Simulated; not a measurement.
# Which way does CsCl + NaI ⇌ CsI + NaCl run?

Plane-wave DFT with scalar-relativistic PAW potentials, cutoff 500 eV, Γ-centred meshes chosen by cell and gap, Gaussian smearing with energies taken to zero width. Every cell was relaxed (cell and atoms) in a run of its own, within the symmetry of its start. Functional: r2SCAN.

Total energies hold large constants for each element; a whole number of eV per atom of each element is taken off below, which cancels in a balanced reaction.

| compound | lowest structure computed | structures tried | V (Å³/atom) | gap on mesh (eV) | E (eV per formula unit, common shift removed) |
| --- | --- | --- | --- | --- | --- |
| CsCl | Pm-3m | 3 | 35.44 | 5.91 | -3.9386 |
| NaI | Fm-3m | 2 | 33.80 | 4.44 | -2.6049 |
| CsI | Pm-3m | 3 | 48.95 | 4.51 | -3.5080 |
| NaCl | Fm-3m | 2 | 22.05 | 5.97 | -3.3276 |

Work out the reaction energy at 0 K.

ΔE = E(CsI) + E(NaCl) − E(CsCl) − E(NaI) = -0.292 eV, or -28 kJ per mole of reaction (-73 meV/atom). The right side is lower: Cs takes I and Na takes Cl. The smaller cation ends with the smaller anion, the pairing that gives the greater sum of ionic lattice energies, which go as 1/(r₊ + r₋). All four are computed as solids; where they are solids at ordinary conditions entropy changes little. A lower structure that wasn't tried would shift the value, and mixed crystals may lie lower than either side.

Spin-orbit coupling is left out, which matters for the bands of heavy elements.

Timing: 4 timed runs behind this (r2SCAN cell relaxation; inputs of 2 atoms) needed 9.1 to 47 s of wall time each, on one thread of various Arm Neoverse and Intel Xeon processors. Launch command: `dft run input.yaml --threads 1 --pin off --max-ram 2560MiB --backend cpu --events-out ev --progress --plain --runs-dir out`. The hosts were shared with other jobs. The program was a development build.
